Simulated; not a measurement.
Level of theory: DFT PBE, scalar-relativistic, plane waves, PAW. All cells share a 420 eV cutoff and Γ-centred k meshes spaced at most about 0.3 Å⁻¹ (about 0.25 or finer for metals, 2π included). No spin polarisation.

Temperature and zero-point effects are left out.

Question: Order these relaxed structures of TiTeSe by energy, lowest first, with the energy over the lowest of them.
A.

```
Ti Te Se
1.0
     4.68967    0.00000    0.00000
    -2.34483    4.06137    0.00000
     0.00000    0.00000    3.50692
Ti Te Se
1 1 1
Direct
  0.66667 0.33333 0.50000
  0.33333 0.66667 0.50000
  0.00000 0.00000 0.00000
```

B.

```
Ti Te Se
1.0
     4.26272    0.00000    0.00000
     0.00000    4.26272    0.00000
     0.00000    0.00000    7.22726
Ti Te Se
2 2 2
Direct
  0.00000 0.50000 0.21957
  0.50000 0.00000 0.78043
  0.00000 0.50000 0.62093
  0.50000 0.00000 0.37907
  0.00000 0.00000 0.00000
  0.50000 0.50000 0.00000
```

Answer: B (0 meV/atom), A (429 meV/atom). Forms: B P4/nmm; A P-6m2. Counting Se or Te atoms around Ti (for each partner element, those within 1.25 times its shortest distance or 1.15 times the sum of covalent radii, where it is the nearest in units of that sum or under 1.3; a plus sign parts groups by distance over the sum of covalent radii): B has Ti 9; A has Ti 3+6. Both come from invented guesses. The lowest form computed isn't among them: it has Te and Se ordered on cadmium iodide sites, space group P3m1 (No. 156), 26.7 Å³/atom, is reached from a Materials Project cell and lies 0.31 eV/atom below the best shown.

Spin–orbit coupling, which can matter for Te, is left out. Cells relaxed within their symmetry can be saddle points. Some types were kept out of the candidates beforehand, so the set may lack a known form.
